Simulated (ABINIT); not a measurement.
# SnS2 (Berndtite-2T) (P-3m1) in ABINIT: single point with PBE

Aim: the single point of SnS2 (Berndtite-2T) with PBE.

Everything below comes from runs of ABINIT 10.8.3 (patched build). Logs are shortened: lines on timing, memory, paths and dates and some standing lists are left out, and cuts for length are marked. The log counts tension as positive stress, the text compression.

**1. Starting point**

It takes space group P-3m1 (No. 164, trigonal). The conventional cell has a = 3.639 Å, b = 3.639 Å, c = 5.868 Å, α = 90.00°, β = 90.00°, γ = 120.00°. Sn (site symmetry -3m) is surrounded by 6 S at 2.56 Å. S (site symmetry 3m) has 3 Sn at 2.56 Å as nearest neighbours.

**2. Single point, PBE**

run.abi reads:

```
pp_dirpath "./"
pseudos "Sn.upf, S.upf"

acell 3.639 3.639 5.868 Angstrom
rprim
     1.0000000000     0.0000000000     0.0000000000
    -0.5000000000     0.8660254038     0.0000000000
     0.0000000000     0.0000000000     1.0000000000
ntypat 2
znucl 50 16
natom 3
typat 1 2 2
xred
     0.0000000000     0.0000000000     0.0000000000
     0.6666666667     0.3333333333     0.7500000000
     0.3333333333     0.6666666667     0.2500000000

ecut 35.0

kptopt 1
ngkpt 6 6 4
nshiftk 1
shiftk 0.0 0.0 0.0

ixc 11

nband 17
occopt 3
tsmear 0.00183747

nstep 100
tolvrs 1.0e-10

iomode 3
prtwf 0
prtden 0
prteig 0
prtebands 0
prtvol 2
```

Potentials or basis: PseudoDojo NC SR PBE v0.4.1 standard.

Run with:

```bash
$ mpirun --bind-to none -np 4 abinit run.abi > log 2>&1
```

run.abo:

```text
.Version 10.8.3 of ABINIT
 Symmetries : space group P-3 m 1 (#164); Bravais hP (primitive hexag.)
================================================================================
 Values of the parameters that define the memory need of the present run
     intxc =       0    ionmov =       0      iscf =       7    lmnmax =       6
     lnmax =       6     mgfft =      60  mpssoang =       3    mqgrid =    3001
     natom =       3  nloc_mem =       1    nspden =       1   nspinor =       1
    nsppol =       1      nsym =      12    n1xccc =    2501    ntypat =       2
    occopt =       3   xclevel =       2
       mpw =        4510          nfft =       96000          nkpt =          24
================================================================================
================================================================================

--------------------------------------------------------------------------------
------------- Echo of variables that govern the present computation ------------
--------------------------------------------------------------------------------
 -outvars: echo values of preprocessed input variables --------
            acell      6.8767133722E+00  6.8767133722E+00  1.1088912907E+01 Bohr
              amu      1.18710000E+02  3.20660000E+01
             ecut      3.50000000E+01 Hartree
              ixc          11
         kptrlatt        6    0    0      0    6    0      0    0    4
          kptrlen      4.12602802E+01
            natom           3
            nband          17
            ngfft          40      40      60
             nkpt          24
            nstep         100
             nsym          12
           ntypat           2
           occopt           3
           prtden           0
        prtebands           0
           prteig           0
           prtvol           2
            prtwf           0
            rprim      1.0000000000E+00  0.0000000000E+00  0.0000000000E+00
                      -5.0000000000E-01  8.6602540380E-01  0.0000000000E+00
                       0.0000000000E+00  0.0000000000E+00  1.0000000000E+00
          spgroup         164
           tolvrs      1.00000000E-10
           tsmear      1.83747000E-03 Hartree
            typat      1  2  2
           xangst      0.0000000000E+00  0.0000000000E+00  0.0000000000E+00
                       1.8195000000E+00  1.0504888148E+00  4.4010000000E+00
                      -3.0233691574E-16  2.1009776296E+00  1.4670000000E+00
            xcart      0.0000000000E+00  0.0000000000E+00  0.0000000000E+00
                       3.4383566861E+00  1.9851361583E+00  8.3166846801E+00
                      -5.7133396851E-16  3.9702723166E+00  2.7722282267E+00
             xred      0.0000000000E+00  0.0000000000E+00  0.0000000000E+00
                       6.6666666667E-01  3.3333333333E-01  7.5000000000E-01
                       3.3333333333E-01  6.6666666667E-01  2.5000000000E-01
            znucl       50.00000   16.00000

================================================================================

 chkinp: Checking input parameters for consistency.

================================================================================
== DATASET  1 ==================================================================

--- !DatasetInfo
iteration_state: {dtset: 1, }
dimensions: {natom: 3, nkpt: 24, mband: 17, nsppol: 1, nspinor: 1, nspden: 1, mpw: 4510, }
cutoff_energies: {ecut:  35.0, pawecutdg:  -1.0, }
electrons: {nelect:   2.60000000E+01, charge:   0.00000000E+00, occopt:   3.00000000E+00, tsmear:   1.83747000E-03, }
meta: {optdriver: 0, ionmov: 0, optcell: 0, iscf: 7, paral_kgb: 0, }
...

 Exchange-correlation functional for the present dataset will be:
  GGA: Perdew-Burke-Ernzerhof functional - ixc=11
  J.P.Perdew, K.Burke, M.Ernzerhof, PRL 77, 3865 (1996)

 Real(R)+Recip(G) space primitive vectors, cartesian coordinates (Bohr,Bohr^-1):
 R(1)=  6.8767134  0.0000000  0.0000000  G(1)=  0.1454183  0.0839573  0.0000000
 R(2)= -3.4383567  5.9554085  0.0000000  G(2)=  0.0000000  0.1679146  0.0000000
[... 101 lines left out ...]
  1.24E-16 5.04E-17 1.46E-17 1.13E-17 4.50E-19 3.59E-16 5.93E-16 1.06E-16
  1.66E-16 3.73E-16 5.62E-17 5.12E-16 3.11E-17 6.71E-16 3.13E-15 5.18E-13
  9.59E-10
   0.1667  0.1667  0.0000    1  8.45828E-08 kpt; spin; max resid(k); each band:
[... 64 lines left out ...]
  1.28E-16 6.37E-17 1.39E-17 9.97E-18 4.31E-19 4.98E-16 5.31E-16 1.31E-16
  1.84E-16 4.78E-17 3.42E-16 5.68E-16 2.41E-17 2.17E-16 5.10E-14 9.22E-11
  8.74E-07
   0.1667  0.1667  0.5000    1  1.12932E-08 kpt; spin; max resid(k); each band:
  8.05E-17 3.10E-17 2.14E-17 1.82E-17 1.20E-17 6.29E-16 5.12E-16 1.46E-16
  3.93E-16 2.46E-16 2.84E-16 3.06E-16 2.00E-16 5.98E-16 4.15E-13 1.13E-08
  1.16E-09
   0.3333  0.1667  0.5000    1  4.39735E-10 kpt; spin; max resid(k); each band:
  9.50E-17 2.88E-17 2.67E-17 1.30E-17 7.18E-18 5.00E-16 4.56E-16 1.17E-16
  2.68E-16 2.45E-16 2.37E-16 2.92E-16 4.44E-16 7.41E-16 2.08E-14 1.55E-10
  4.40E-10
   0.3333  0.3333  0.5000    1  2.12179E-11 kpt; spin; max resid(k); each band:
  6.21E-17 6.21E-17 1.92E-17 1.96E-17 1.12E-17 3.99E-16 4.00E-16 6.55E-17
  2.29E-16 2.34E-16 1.15E-16 4.30E-16 4.46E-16 1.22E-16 7.13E-15 6.66E-15
  2.12E-11
 reduced coordinates (array xred) for    3 atoms
       0.000000000000      0.000000000000      0.000000000000
       0.666666666667      0.333333333333      0.750000000000
       0.333333333333      0.666666666667      0.250000000000
 rms dE/dt=  2.8616E-02; max dE/dt=  6.0704E-02; dE/dt below (all hartree)
    1       0.000000000000      0.000000000000      0.000000000000
    2       0.000000000000     -0.000000000000      0.060704277679
    3       0.000000000000     -0.000000000000     -0.060704277679

 cartesian coordinates (angstrom) at end:
    1      0.00000000000000     0.00000000000000     0.00000000000000
    2      1.81950000000000     1.05048881480940     4.40100000000000
    3     -0.00000000000000     2.10097762961880     1.46700000000000

 cartesian forces (hartree/bohr) at end:
    1      0.00000000000000    -0.00000000000000    -0.00000000000000
    2     -0.00000000000000    -0.00000000000000    -0.00547432180132
    3     -0.00000000000000     0.00000000000000     0.00547432180132
 frms,max,avg= 2.5806200E-03 5.4743218E-03   0.000E+00  0.000E+00  0.000E+00 h/b

 cartesian forces (eV/Angstrom) at end:
    1      0.00000000000000    -0.00000000000000    -0.00000000000000
    2     -0.00000000000000    -0.00000000000000    -0.28150094524575
    3     -0.00000000000000     0.00000000000000     0.28150094524575
 frms,max,avg= 1.3270082E-01 2.8150095E-01   0.000E+00  0.000E+00  0.000E+00 e/A
 length scales=  6.876713372178  6.876713372178 11.088912906827 bohr
              =  3.639000000000  3.639000000000  5.868000000000 angstroms
 Fermi (or HOMO) energy (hartree) =   0.16472   Average Vxc (hartree)=  -0.36085
 Eigenvalues (hartree) for nkpt=  24  k points:
 kpt#   1, nband= 17, wtk=  0.00694, kpt=  0.0000  0.0000  0.0000 (reduced coord)
  -0.63331   -0.63331   -0.63168   -0.63066   -0.63066   -0.37199   -0.29508   -0.07023
   0.11445    0.11445    0.12417    0.12417    0.13862    0.21037    0.27294    0.33795
   0.33795
      occupation numbers for kpt#   1
   2.00000    2.00000    2.00000    2.00000    2.00000    2.00000    2.00000    2.00000
   2.00000    2.00000    2.00000    2.00000    2.00000    0.00000    0.00000    0.00000
   0.00000
 kpt#   2, nband= 17, wtk=  0.04167, kpt=  0.1667  0.0000  0.0000 (reduced coord)
  -0.63393   -0.63270   -0.63129   -0.63099   -0.63063   -0.36053   -0.28741   -0.06808
   0.04487    0.08583    0.08645    0.13321    0.13685    0.24498    0.30301    0.34084
   0.35567
      occupation numbers for kpt#   2
   2.00000    2.00000    2.00000    2.00000    2.00000    2.00000    2.00000    2.00000
   2.00000    2.00000    2.00000    2.00000    2.00000    0.00000    0.00000    0.00000
   0.00000
 kpt#   3, nband= 17, wtk=  0.04167, kpt=  0.3333  0.0000  0.0000 (reduced coord)
[... 160 lines left out ...]
  -0.63539   -0.63258   -0.63171   -0.63021   -0.62949   -0.29992   -0.27551   -0.11343
  -0.02663    0.01505    0.04618    0.11462    0.12107    0.22879    0.33138    0.35983
   0.37258
      occupation numbers for kpt#  23
   2.00000    2.00000    2.00000    2.00000    2.00000    2.00000    2.00000    2.00000
   2.00000    2.00000    2.00000    2.00000    2.00000    0.00000    0.00000    0.00000
   0.00000
 kpt#  24, nband= 17, wtk=  0.01389, kpt=  0.3333  0.3333  0.5000 (reduced coord)
  -0.63407   -0.63407   -0.63077   -0.63077   -0.62970   -0.27868   -0.27868   -0.12442
  -0.01309   -0.01309    0.00500    0.12510    0.12510    0.25112    0.33562    0.33562
   0.39881
      occupation numbers for kpt#  24
   2.00000    2.00000    2.00000    2.00000    2.00000    2.00000    2.00000    2.00000
   2.00000    2.00000    2.00000    2.00000    2.00000    0.00000    0.00000    0.00000
   0.00000
 Total charge density [el/Bohr^3]
)     Maximum=    1.2631E+00  at reduced coord.    0.9500    0.8750    0.9833
)Next maximum=    1.2631E+00  at reduced coord.    0.9250    0.8750    0.9833
)     Minimum=    1.3071E-04  at reduced coord.    0.0000    0.0000    0.0000
)Next minimum=    1.3330E-03  at reduced coord.    0.0000    0.0000    0.5000
   Integrated=    2.6000E+01

--- !EnergyTerms
iteration_state     : {dtset: 1, }
comment             : Components of total free energy in Hartree
kinetic             :  5.51096423501042E+01
hartree             :  2.82575113437216E+01
xc                  : -2.84567089274093E+01
Ewald energy        : -5.87863436534531E+01
psp_core            :  2.90196295830107E+00
local_psp           : -8.03576094026955E+01
non_local_psp       : -1.95868369441651E+01
internal            : -1.00918382275596E+02
'-kT*entropy'       : -2.45623794759218E-09
total_energy        : -1.00918382278052E+02
total_energy_eV     : -2.74612907948765E+03
band_energy         : -7.04476591007951E+00
...

 Cartesian components of stress tensor (hartree/bohr^3)
  sigma(1 1)= -1.60739871E-04  sigma(3 2)=  0.00000000E+00
  sigma(2 2)= -1.60739871E-04  sigma(3 1)=  0.00000000E+00
  sigma(3 3)= -1.43035086E-04  sigma(2 1)=  0.00000000E+00

-Cartesian components of stress tensor (GPa)         [Pressure=  4.5555E+00 GPa]
- sigma(1 1)= -4.72913027E+00  sigma(3 2)=  0.00000000E+00
- sigma(2 2)= -4.72913027E+00  sigma(3 1)=  0.00000000E+00
- sigma(3 3)= -4.20823752E+00  sigma(2 1)=  0.00000000E+00

== END DATASET(S) ==============================================================
================================================================================

 -outvars: echo values of variables after computation  --------
            acell      6.8767133722E+00  6.8767133722E+00  1.1088912907E+01 Bohr
           etotal     -1.0091838228E+02
            fcart      1.5662396133E-28 -2.7128065870E-28 -0.0000000000E+00
                      -2.2420775429E-44 -1.8085377246E-28 -5.4743218013E-03
                      -1.5662396133E-28  4.5213443116E-28  5.4743218013E-03
            rprim      1.0000000000E+00  0.0000000000E+00  0.0000000000E+00
                      -5.0000000000E-01  8.6602540380E-01  0.0000000000E+00
                       0.0000000000E+00  0.0000000000E+00  1.0000000000E+00
           strten     -1.6073987062E-04 -1.6073987084E-04 -1.4303508592E-04
                       0.0000000000E+00  0.0000000000E+00  0.0000000000E+00
           xangst      0.0000000000E+00  0.0000000000E+00  0.0000000000E+00
                       1.8195000000E+00  1.0504888148E+00  4.4010000000E+00
                      -3.0233691574E-16  2.1009776296E+00  1.4670000000E+00
             xred      0.0000000000E+00  0.0000000000E+00  0.0000000000E+00
                       6.6666666667E-01  3.3333333333E-01  7.5000000000E-01
                       3.3333333333E-01  6.6666666667E-01  2.5000000000E-01
 Calculation completed.
```

Run time: 16 s. Hardware: 4 MPI ranks of Arm Neoverse V2, shared host; peak memory 0.32 GiB.

Results:

```
Free energy                                           : -2746.1291 eV
Pressure                                              : 4.6 GPa
Largest force                                         : 0.282 eV/Å
Band gap on the k mesh                                : 1.45 eV, indirect (least direct gap 1.94 eV)
Valence electrons inside the program's atomic spheres : Sn 10.48; S 3.89
```

Forces on the atoms (eV/Å):
```
Sn   0.000  0.000  0.000
S    0.000  0.000 -0.282
S    0.000  0.000  0.282
```

Stress tensor (GPa, compression positive):
```
4.73 0.00 0.00
0.00 4.73 0.00
0.00 0.00 4.21
```

Caveat: spin-orbit coupling is left out, which moves the levels of the heavy elements; this functional lacks dispersion, which binds the layers, so the pressure and a relaxed spacing across them are unreliable. A k mesh can miss the band edges.
